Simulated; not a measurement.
**Cost of a DFT run on RbMgCO3F**

```yaml
crystal:
  lattice:
    - [9.1729040949, 0.0, 0.0]
    - [-4.5864520474, 7.9439679726, 0.0]
    - [0.0, 0.0, 4.017772]
  atoms:
    - { symbol: Rb, position: [0.0, 0.382546, 0.0] }
    - { symbol: Rb, position: [0.617454, 0.617454, 0.0] }
    - { symbol: Rb, position: [0.382546, 0.0, 0.0] }
    - { symbol: Mg, position: [0.0, 0.718828, 0.5] }
    - { symbol: Mg, position: [0.281172, 0.281172, 0.5] }
    - { symbol: Mg, position: [0.718828, 0.0, 0.5] }
    - { symbol: C, position: [0.6666666667, 0.3333333333, 0.5] }
    - { symbol: C, position: [0.3333333333, 0.6666666667, 0.5] }
    - { symbol: C, position: [0.0, 0.0, 0.5] }
    - { symbol: O, position: [0.799026, 0.482318, 0.5] }
    - { symbol: O, position: [0.517682, 0.316708, 0.5] }
    - { symbol: O, position: [0.683292, 0.200974, 0.5] }
    - { symbol: O, position: [0.482318, 0.799026, 0.5] }
    - { symbol: O, position: [0.316708, 0.517682, 0.5] }
    - { symbol: O, position: [0.200974, 0.683292, 0.5] }
    - { symbol: O, position: [0.0, 0.141521, 0.5] }
    - { symbol: O, position: [0.858479, 0.858479, 0.5] }
    - { symbol: O, position: [0.141521, 0.0, 0.5] }
    - { symbol: F, position: [0.721114, 0.0, 0.0] }
    - { symbol: F, position: [0.0, 0.721114, 0.0] }
    - { symbol: F, position: [0.278886, 0.278886, 0.0] }
kpoints:
  mp_grid: { grid: [3, 3, 6] }
scf:
  occupations: { method: fermi_dirac, width: 0.02 }
hamiltonian:
  xc: r2scan
  pseudopotentials: { kind: paw }
output:
  forces: true
  stress: true
  populations: true
  efg:
    quadrupole_moments_barn: { Rb: 0.1335, Mg: 0.1994, O: -0.02558 }
    contact_densities: true
```

```sh
dft run input.yaml --threads 1 --pin off --max-ram 2560MiB --backend cpu --events-out ev --progress --plain --runs-dir out
```

It runs on 1 thread of Arm Neoverse V2 (aarch64; 8 cores open to the job, memory cap 2.5 GiB, no GPU), a shared host with a load of 1.3 a core.

**Question.** Estimate the wall time and the peak memory.

**Answer.** About 84 s of wall time (84 s of CPU time) and 1.2 GiB. The run holds 144 valence electrons in 93 bands, about 7467 plane waves a k-point and 12 irreducible k-points, and took 8 SCF iterations. Times on a shared host vary by tens of per cent.
